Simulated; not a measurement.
**Straining Cu2Sb**

These are results of DFT PBEsol, scalar-relativistic, plane waves, PAW, not measurements. Settings: 420 eV cutoff, 10×10×6 k-mesh, Gaussian smearing of 0.10 eV, no spin polarisation.

Starting point, cell and atoms relaxed:

```yaml
crystal:
  lattice:
    - [3.95762, 0.00000, 0.00000]
    - [0.00000, 3.95762, 0.00000]
    - [0.00000, 0.00000, 6.04237]
  atoms:
    - { symbol: Cu, position: [0.00000, 0.00000, 0.00000] }
    - { symbol: Cu, position: [0.50000, 0.50000, 0.00000] }
    - { symbol: Cu, position: [0.00000, 0.50000, 0.26404] }
    - { symbol: Cu, position: [0.50000, 0.00000, 0.73596] }
    - { symbol: Sb, position: [0.00000, 0.50000, 0.69754] }
    - { symbol: Sb, position: [0.50000, 0.00000, 0.30246] }
```

Deformation: uniaxial strain along c, with the lengths of a and b and the atoms relaxed and the angles held, all within the symmetry that the strain leaves. Energies are extrapolated to zero smearing.

| strain (%) | ΔE (meV/atom) | a (Å) | b (Å) | c (Å) |
| --- | --- | --- | --- | --- |
| -4.5 | 13.3 | 4.040 | 4.040 | 5.770 |
| -3.0 | 6.0 | 4.006 | 4.006 | 5.861 |
| -1.5 | 1.4 | 3.981 | 3.981 | 5.952 |
| +0.0 | 0.0 | 3.958 | 3.958 | 6.042 |
| +1.5 | 1.3 | 3.935 | 3.935 | 6.133 |
| +3.0 | 4.7 | 3.914 | 3.914 | 6.224 |
| +4.5 | 10.4 | 3.894 | 3.894 | 6.314 |

Problem. What stiffness (1/V) d²E/dε² at zero strain does a cubic fit over all points give?

Solution. A cubic fit gives (1/V) d²E/dε² = 118 GPa at zero strain (Young's modulus along this axis, angles held).

Problem. How does the free axis a answer a small strain?

Solution. Between the innermost points its strain is -0.39 times the applied one.

Wall times with 6 atoms in the input, where recorded: PBEsol single point, 37 s on one thread of Arm Neoverse V1; PBEsol cell relaxation (6 runs), 72 to 88 s each on one thread of Intel Xeon 6975P-C (Granite Rapids). Launch command: `dft run input.yaml --threads 1 --pin off --max-ram 2560MiB --backend cpu --events-out ev --progress --plain --runs-dir out`. Each time covers all that its run computed. The hosts were shared, so the times are rough. The program was a development build.
